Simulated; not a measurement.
# SrAs2Pd2 under changes of volume

One of the cells (19.941 Å³/atom); the others are scaled copies at fixed shape and fractional positions:

```xyz
5
Lattice="-2.1990 2.1990 5.1546 2.1990 -2.1990 5.1546 2.1990 2.1990 -5.1546" Properties=species:S:1:pos:R:3 pbc="T T T"
Pd    2.1990    0.0000    2.5773
Pd    0.0000    2.1990    2.5773
Sr    0.0000    0.0000    0.0000
As    0.0000    0.0000    3.8784
As    0.0000    0.0000    6.4307
```

The cell is a database's computed one.

- Program: an electronic-structure code
- Functional: PBE
- Potentials or basis: built-in PAW
- Cutoff: 420 eV (not typed: the program's choice for these potentials)
- k mesh: 9 × 9 × 9
- Occupations: fermi-dirac, width 0.05 eV
- Spin: no spin polarisation

```csv
volume (Å³/atom),energy over the lowest point (meV/atom),pressure (GPa),largest force (eV/Å)
18.744,40.66,8.8,0.366
19.143,22.09,6.2,0.234
19.542,?,?,?
19.941,2.40,1.9,0.007
20.340,0.00,0.1,0.092
20.738,1.80,-1.5,0.181
21.137,7.35,-2.9,0.258
```

**Question.** What does the run at 19.542 Å³/atom give?

**Answer.** Energy over the lowest point 9.56 meV/atom; pressure 3.9 GPa; largest force 0.115 eV/Å.

Worked out: A Birch-Murnaghan fit of order 3 (a polynomial in V^(-2/3)) to the other rows has its minimum at 20.36 Å³/atom with B0 = V·E''(V) = 86 GPa and B' = 5.1 at fixed shape and positions, which overstates the stiffness. It gives 9.56 meV/atom at 19.542 Å³/atom, against the run's 9.56, and -dE/dV = 3.9 GPa, against 3.9.

Energies are extrapolated to zero smearing.

Timing: 7 timed runs behind this (PBE single point; inputs of 5 atoms) took 4.2 to 6.2 s of wall time each (median 4.5 s), on 2 threads of Intel Xeon Platinum 8581C (Emerald Rapids). Launch command: `dft run input.yaml --threads 2 --pin off --max-ram 5120MiB --backend cpu --events-out ev --progress --plain --runs-dir out`. The hosts were shared, and the program was a development build.
